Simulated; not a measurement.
Property card for BaPbO3

All numbers below come from an electronic-structure code, DFT PBE, scalar-relativistic, plane waves, PAW.

Plane waves to 420 eV, a k mesh through Γ of 8×8×8 on the computed 5-atom cell and Gaussian smearing (0.10 eV); no spin polarisation.

The structure is relaxed at this level of theory with its symmetry kept. Whether it is the stable form of this composition wasn't checked.

```
Ba Pb O
1.0
     4.34971    0.00000    0.00000
     0.00000    4.34971    0.00000
     0.00000    0.00000    4.34971
Ba Pb O
1 1 3
Direct
  0.50000 0.50000 0.50000
  0.00000 0.00000 0.00000
  0.00000 0.50000 0.00000
  0.00000 0.00000 0.50000
  0.50000 0.00000 0.00000
```

| Item | Value |
| --- | --- |
| Space group | Pm-3m (No. 221) |
| Volume per atom | 16.46 Å³ |
| Formation energy from the elements' standard states (uncorrected) | -1.646 eV/atom |
| Kohn–Sham band gap | none (metal) |
| Density of states at the Fermi level | 0.09 states/eV per cell (so small that it hangs on the mesh: a semimetal, or crossings between mesh points) |
| Löwdin character within 0.5 eV of the Fermi level | O 2p 95 % |
| Bulk modulus | 98 GPa |
| Its pressure derivative | 5.5 |
| Bader charges (e) | Ba (1 in the cell) 1.57, Pb (1 in the cell) 2.00, O (3 in the cell) -1.19 |

Spin-orbit coupling is left out, which matters for the bands of heavy elements.

Symmetry holds off the tilts and polar distortions that many cubic perovskites undergo.

Cost: 9 runs of about 1.4 core-minutes in all, on AMD EPYC 7B13 (Zen 3) (shared hosts).